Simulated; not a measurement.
# RbAu: properties at the relaxed cell

The task here is to estimate one member of a computed series from the others.

Program: an electronic-structure code. Level of theory: DFT LDA, scalar-relativistic, plane waves, PAW. These are calculated values, not measurements.

2 further runs of the same task are left out: 2 set aside as unsound or not needed.

## The system as given

The structure is cubic, space group Pm-3m (No. 221). The conventional cell has a = 3.902 Å, b = 3.902 Å, c = 3.902 Å, α = 90.00°, β = 90.00°, γ = 90.00°. Around Rb (site symmetry m-3m) lie 8 Au at 3.38 Å. Au (site symmetry m-3m) has 8 Rb at 3.38 Å in its first shell of neighbours.

Coordinates:

```cif
data_structure
_symmetry_space_group_name_H-M 'P 1'
_symmetry_Int_Tables_number 1
_cell_length_a 3.9024
_cell_length_b 3.9024
_cell_length_c 3.9024
_cell_angle_alpha 90.000
_cell_angle_beta 90.000
_cell_angle_gamma 90.000
_cell_volume 59.43
loop_
_atom_site_label
_atom_site_type_symbol
_atom_site_fract_x
_atom_site_fract_y
_atom_site_fract_z
_atom_site_occupancy
Rb1 Rb 0.50000 0.50000 0.50000 1
Au1 Au 0.00000 0.00000 0.00000 1
```

It is the result of an earlier relaxation at this level (volume 29.71 Å³/atom; gap on the mesh: none (metal)).

Set-up of the first run:

The input, input.yaml:

```yaml
crystal:
  lattice:
    - [3.9023759382, 0.0, 0.0]
    - [0.0, 3.9023759382, 0.0]
    - [0.0, 0.0, 3.9023759382]
  atoms:
    - { symbol: Rb, position: [0.5, 0.5, 0.5] }
    - { symbol: Au, position: [0.0, 0.0, 0.0] }
basis:
  ecutwfc: 420
kpoints:
  mp_grid: { grid: [12, 12, 12] }
  band_path:
    path:
      - [[0.0, 0.0, 0.0], [0.0, 0.5, 0.0], [0.5, 0.5, 0.0], [0.0, 0.0, 0.0], [0.5, 0.5, 0.5], [0.0, 0.5, 0.0]]
      - [[0.5, 0.5, 0.5], [0.5, 0.5, 0.0]]
    npoints: 14
hamiltonian:
  xc: lda
scf:
  occupations: { method: gaussian, width: 0.1 }
  n_extra_bands: 6
output:
  forces: true
  stress: true
  eigenvalues: true
  populations: true
  dos: { projected: true, de: 0.02, nscf_kmesh: { grid: [18, 18, 18] } }
  bader: true
  write_density: true
  write_potential: true
  elf: true
  volumetric_format: npy
```

The run is started by

```
> dft run input.yaml --threads 1 --pin off --max-ram 2560MiB --backend cpu --events-out ev --progress --plain --runs-dir out
```

Steps of the session up to this table: Bands, states and charges; The cell scaled to 0.97 of its volume; The cell scaled to 1.03 of its volume; Volume × 0.94; Volume × 1.06.

One of the session's tables, all rows but one given; the rest of the session is left out.

It belongs to the step «Fit of the equation of state». 

| volume (Å³/atom) | energy above the lowest point (meV/atom) | pressure (GPa) |
| --- | --- | --- |
| 27.931 | 8.5 | 1.63 |
| 28.822 | ? | ? |
| 29.714 | 0.0 | -0.01 |
| 30.605 | 1.8 | -0.63 |
| 31.497 | 6.8 | -1.15 |

Q: Estimate the row for volume (Å³/atom) = 28.822 from the others.

Worked estimate for «energy above the lowest point (meV/atom)». A straight line through the neighbours (27.931, 8.5) and (29.714, 0.0) gives 8.5 + (0.0 − 8.5) × (28.822 − 27.931) / (29.714 − 27.931) = 4.3; a parabola fitted to 3 rows on both sides gives 2.2.

As computed: energy above the lowest point (meV/atom): 2.0; pressure (GPa): 0.73. In «energy above the lowest point (meV/atom)» the line misses by +2.3 and the parabola by +0.2.

Limits of these values: The projections leave out shells that the potentials don't hold, such as empty d states.

Wall time of the runs with 2 atoms in the input, where recorded: LDA single point (5 runs), 4.3 to 23 s each; LDA cell relaxation, 11 s. They ran on one thread of Arm Neoverse V1. The times give a sense of scale, and aren't a controlled comparison. The hosts were shared, and the program was a development build.
